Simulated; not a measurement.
# From barrier to diffusion: C in ZrSi

These are results of DFT PBE, scalar-relativistic, plane waves, PAW, not measurements. Run with 420 eV cutoff, 3×3×3 k-mesh, Gaussian smearing of 0.10 eV, no spin polarisation.

Host crystal, relaxed:

```
Zr Si
1.0
     1.88577   -4.98073    0.00000
     1.88577    4.98073    0.00000
     0.00000    0.00000    3.77009
Zr Si
2 2
Direct
  0.35487 0.64513 0.75000
  0.64513 0.35487 0.25000
  0.07859 0.92141 0.75000
  0.92141 0.07859 0.25000
```

In a supercell of 24 host sites, C trades places with a neighbouring Si vacancy, moving 2.87 Å. Climbing-image nudged elastic band at fixed cell; the order of the saddle wasn't checked, and the small cell leaves errors of about a tenth of an eV.

```
image path (Å) E − E(0) (eV)
    0      0.00          0.000
    1      0.52          0.267
    2      1.05          0.689
    3      1.57          0.824
    4      2.10          0.689
    5      2.62          0.267
    6      3.15          0.000
```

Problem. What are the barriers forward and back, and what attempt frequency does the shape suggest?

Solution. Forward 0.82 eV, back 0.82 eV, the ends being level. For a sinusoidal profile E_b sin²(πx/l), with the C atom alone moving, ν = (1/l)√(E_b/2m) = 6.3×10¹² s⁻¹, within an order of magnitude of the customary 10¹³ s⁻¹; a true prefactor needs the vibrations at the minimum and at the saddle.

Problem. With ν = 10¹³ s⁻¹, how often does the exchange happen at 300, 600 and 1000 K once atom and vacancy are neighbours, taking the host as solid throughout? Does that give the diffusivity?

Solution. k = ν exp(−E_b/k_BT):
```
T (K) k (1/s) wait (s)
  300     0.14       7.1
  600  1.2×10⁶  8.4×10⁻⁷
 1000  7.0×10⁸  1.4×10⁻⁹
```

No. The atom can jump only when a vacancy is beside it, so where vacancies are thermal the activation energy of diffusion adds the vacancy's formation energy less any binding to C; where doping, quenching or off-stoichiometry fixes their number, it doesn't. And repeated exchanges only swap the two back and forth: C gets on when the vacancy moves round it by other jumps, which the correlation factor counts. An error of 0.1 eV in the barrier changes k by a factor of 48 at 300 K and 3.2 at 1000 K.

Cost: 1 run of about 22 core-minutes, on Intel Xeon 6975P-C (Granite Rapids) (shared hosts).